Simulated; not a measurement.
SiO2:

```
Si O
1.0
     5.06907    0.00000    0.00000
    -2.53454    4.38995    0.00000
     0.00000    0.00000    8.55849
Si O
4 8
Direct
  0.33333 0.66667 0.43713
  0.33333 0.66667 0.06287
  0.66667 0.33333 0.56287
  0.66667 0.33333 0.93713
  0.42126 0.00000 0.00000
  0.33333 0.66667 0.25000
  0.66667 0.33333 0.75000
  0.00000 0.57874 0.50000
  0.57874 0.57874 0.00000
  0.57874 0.00000 0.50000
  0.42126 0.42126 0.50000
  0.00000 0.42126 0.00000
```

The cell comes from a database or a generator and needn't be the stable form of this composition.

Base run:

- Program: an electronic-structure code
- Functional: HSE06
- Potentials or basis: built-in PAW
- Cutoff: 420 eV
- Density cutoff: 1680 eV
- k mesh: 4 × 4 × 2
- Occupations: fermi-dirac, width 0.05 eV
- Spin: no spin polarisation

Its results: band gap on the k mesh 7.34 eV, indirect (least direct gap 7.36 eV); largest force 0.017 eV/Å.

Q: The run is repeated on the same cell with these changes: functional from HSE06 to r2SCAN; cutoff from 420 eV to 500 eV; density cutoff from 1680 eV to 2000 eV; k mesh from 4 × 4 × 2 to 6 × 6 × 3. What comes out?

A: Band gap on the k mesh 6.20 eV, indirect (least direct gap 6.22 eV); largest force 0.031 eV/Å.

Several settings changed at once, so the effect can't be laid on one alone.

Caveats: the PAW data sets come from PBE, with cores solved anew for the run's functional, which leaves a small shift of forces and pressure; odd divisions of the mesh miss points on the zone boundary, where band edges often lie, so the gap on the mesh can be too wide (some runs); the density of states is complete only up to the lowest level of the last band computed (some runs).

A k mesh can miss the band edges.

Not every run made on this cell is shown here.

Cost: of two timed runs behind this (inputs of 12 atoms), the shorter needed 15 s of wall time and the longer 34 s, on 2 to 4 threads of AMD EPYC 7R13 (Zen 3) or Arm Neoverse V1, plus one NVIDIA H100 GPU for one of the runs. For example: HSE06 single point, 15 s on one NVIDIA H100 GPU, with 2 threads. Launch command of the longer: `dft run input.yaml --threads 4 --pin off --max-ram 11264MiB --backend cpu --events-out ev --progress --plain --runs-dir out`. The hosts were shared with other jobs. The program was a development build.
